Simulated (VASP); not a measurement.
Crystal: AlCu3.

```xyz
4
Lattice="0.0000 2.8880 2.8880 2.8880 0.0000 2.8880 2.8880 2.8880 0.0000" Properties=species:S:1:pos:R:3 pbc="T T T"
Cu    4.3320    4.3320    4.3320
Cu    1.4440    1.4440    1.4440
Cu    2.8880    2.8880    2.8880
Al    0.0000    0.0000    0.0000
```

The cell comes from a database or a generator and needn't be the stable form of this composition.

```yaml
Program: VASP 6.6.1
Task: single point
Functional: PBE
Potentials_or_basis: VASP PAW PBE potentials, release 64 (Cu, Al)
Cutoff: 900 eV
k_mesh: 8 × 8 × 8
Occupations: gaussian, width 0.05 eV
Spin: no spin polarisation
```

On this cell: pressure 6.3 GPa; largest force zero by symmetry; band gap on the k mesh none (metal or under the smearing width).

The same run follows on a disturbed copy (grid = ENCUT=900 k=8x8x8 ISMEAR=0 SIGMA=0.05 PREC=Accurate EDIFF=1e-08 LREAL=False ADDGRID=False LASPH=True; atoms moved at random, drawn with an rms of 0.1 Å):

```
CELL_PARAMETERS angstrom
0.00000 2.88801 2.88801
2.88801 0.00000 2.88801
2.88801 2.88801 0.00000
ATOMIC_POSITIONS crystal
Cu 0.73568 0.73001 0.76144
Cu 0.27319 0.25204 0.23068
Cu 0.50982 0.50370 0.49759
Al 0.99674 0.01063 0.98259
```

What changes?

The energy (extrapolated to zero smearing) moves by +23.2 meV/atom; pressure 7.4 GPa; largest force 0.941 eV/Å; band gap on the k mesh none (metal or under the smearing width).

Forces in eV/Å, atoms in the order of the input:
```
Cu   0.234 -0.040  0.910
Cu   0.323 -0.211 -0.374
Cu  -0.331 -0.263 -0.335
Al  -0.226  0.515 -0.201
```

Stress tensor (GPa, compression positive):
```
7.38 0.20 0.10
0.20 7.45 0.04
0.10 0.04 7.40
```

Timing: of two timed runs behind this (PBE single point; inputs of 4 atoms), the shorter took 85 s of wall time and the longer 12 min, on one MPI rank of Intel Xeon Platinum 8259CL (Skylake/Cascade Lake). Launch command: `mpirun -np 1 vasp_std > vasp.out`. The hosts were shared, so the times are rough.
